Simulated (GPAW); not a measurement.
Crystal: KCeS2.

```
CELL_PARAMETERS angstrom
2.11792 1.22278 7.32508
-2.11792 1.22278 7.32508
0.00000 -2.44556 7.32508
ATOMIC_POSITIONS crystal
Ce 0.00000 0.00000 0.00000
K 0.50000 0.50000 0.50000
S 0.73612 0.73612 0.73612
S 0.26388 0.26388 0.26388
```

The cell is a database's computed one.

Base run:

* Program: GPAW 26.7.0
* Functional: LDA
* Potentials or basis: the program's PAW data sets (release 1.2.1) made for this functional
* Cutoff: 800 eV
* Basis: pw
* k mesh: 5 × 5 × 5
* Occupations: fermi-dirac, width 0.05 eV
* Spin: collinear spin, ferromagnetic start
* Starting moments: [1.0, 0.0, 0.0, 0.0] μB

Its results: pressure -4.1 GPa; net moment 1.00 μB per cell; site moments Ce +0.90; K +0.00; S -0.01 μB; largest force 0.342 eV/Å.

Question: The run is repeated on the same cell with these changes: functional from LDA to r2SCAN; potentials or basis from the program's PAW data sets (release 1.2.1) made for this functional to GPAW PAW data sets (gpaw-data 1.2.1). What comes out?

Answer: Pressure -0.5 GPa; net moment 1.00 μB per cell; site moments Ce +0.92; K -0.00; S -0.02 μB; largest force 0.050 eV/Å.

Caveats: one-centre terms of the f shell are cut off; the magnetic or orbital state may not be the lowest; the PAW data sets were made with another functional, which shifts forces and pressure a little (some runs).

Not every run made on this cell is shown here.

Wall time of the runs with 4 atoms in the input: LDA band structure, 17 min on 4 MPI ranks of Arm Neoverse V1; r2SCAN band structure, 21 min on 4 MPI ranks of Intel Xeon 6975P-C (Granite Rapids). Each time covers all that its run computed. The hosts were shared, so the times are rough.
